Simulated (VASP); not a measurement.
# GeS: relaxation of the cell

GeS, Pnma (no. 62), 8 atoms in the cell. R2SCAN; PAW potentials Ge_d_GW, S_GW (PBE set).

What the run is for: choice of potentials; Relaxation passes: 2.

## Input

INCAR.step1:
```
SYSTEM = GeS
ALGO = Normal ; EDIFF = 1E-7
EDIFFG = -0.005 ; EFERMI = MIDGAP
ENCUT = 730 ; GGA_COMPAT = .False.
IBRION = 2 ; ISIF = 3
ISMEAR = 0 ; KPAR = 8
LASPH = .True. ; LCHARG = .False.
LMIXTAU = .True. ; LREAL = .False.
LWAVE = .False. ; METAGGA = R2SCAN
NELM = 120 ; NELMIN = 4
NSW = 60 ; PREC = Accurate
SIGMA = 0.03
```

INCAR.step3, as INCAR.step1 but for:
```
- EDIFFG = -0.005
- IBRION = 2
- ISIF = 3
- NELMIN = 4
- NSW = 60
+ ISIF = 2
```

KPOINTS:
```
k-points
0
Gamma
  2 6 5
```

POSCAR.step1:
```
GeS
1.0
   10.4810000000      0.0000000000      0.0000000000
    0.0000000000      3.6460000000      0.0000000000
    0.0000000000      0.0000000000      4.2990000000
Ge S
4 4
Direct
    0.8779000000      0.7500000000      0.8723000000
    0.6221000000      0.2500000000      0.3723000000
    0.3779000000      0.7500000000      0.6277000000
    0.1221000000      0.2500000000      0.1277000000
    0.1505000000      0.7500000000      0.4977000000
    0.3495000000      0.2500000000      0.9977000000
    0.6505000000      0.7500000000      0.0023000000
    0.8495000000      0.2500000000      0.5023000000
```

Commands (each step's output is kept before the next begins):
```
cat potpaw_PBE.64/Ge_d_GW/POTCAR potpaw_PBE.64/S_GW/POTCAR > POTCAR
cp INCAR.step1 INCAR
cp POSCAR.step1 POSCAR
mpirun -np 8 vasp_std > vasp.out
cp CONTCAR POSCAR
mpirun -np 8 vasp_std > vasp.out
cp CONTCAR POSCAR
cp INCAR.step3 INCAR
mpirun -np 8 vasp_std > vasp.out
```

## Result

- Volume (A^3): 177.146
- Pressure left (GPa): 0.01
- Ionic steps: 60
- SCF steps in all: 656

Ionic steps, some left out (each pass sets up its plane waves anew for its first cell):

| Pass | Energy (eV) | Largest force (eV/A) | Volume (A^3/atom) | Pressure (GPa) | SCF steps |
|---|---|---|---|---|---|
| 1 | -89.48541 | 0.1353 | 20.5351 | 1.08 | 22 |
| 1 | -89.50631 | 0.2053 | 20.9474 | 0.05 | 19 |
| 1 | -89.51045 | 0.2725 | 21.3669 | -0.88 | 36 |
| 1 | -89.52238 | 0.2259 | 21.4724 | -0.83 | 11 |
| 1 | -89.54069 | 0.1340 | 21.6927 | -0.66 | 15 |
| 1 | -89.55078 | 0.1119 | 22.1352 | -0.25 | 17 |
| 1 | -89.55166 | 0.0800 | 22.0299 | -0.37 | 14 |
| 1 | -89.55974 | 0.0630 | 21.9320 | -0.05 | 14 |
| 1 | -89.56403 | 0.0648 | 21.8387 | 0.26 | 14 |
| 1 | -89.56218 | 0.0903 | 21.6512 | 0.93 | 15 |
| 2 | -89.57397 | 0.0089 | 22.1487 | -0.02 | 10 |
| 2 | -89.57400 | 0.0064 | 22.1500 | -0.02 | 9 |
| 2 | -89.57402 | 0.0058 | 22.1442 | 0.00 | 6 |
| 2 | -89.57403 | 0.0076 | 22.1386 | 0.02 | 9 |
| 2 | -89.57405 | 0.0062 | 22.1416 | 0.01 | 10 |
| 2 | -89.57405 | 0.0073 | 22.1544 | -0.03 | 10 |
| 2 | -89.57408 | 0.0067 | 22.1513 | -0.02 | 7 |
| 2 | -89.57411 | 0.0054 | 22.1471 | -0.01 | 9 |
| 2 | -89.57413 | 0.0058 | 22.1395 | 0.02 | 7 |
| 2 | -89.57414 | 0.0036 | 22.1432 | 0.01 | 9 |

The volume after each pass is 22.1519, 22.1432 A^3/atom.

VASP 6.6.1 took 5773 s on 8 cores (AMD EPYC 9R45 (Zen 5)), a shared host.
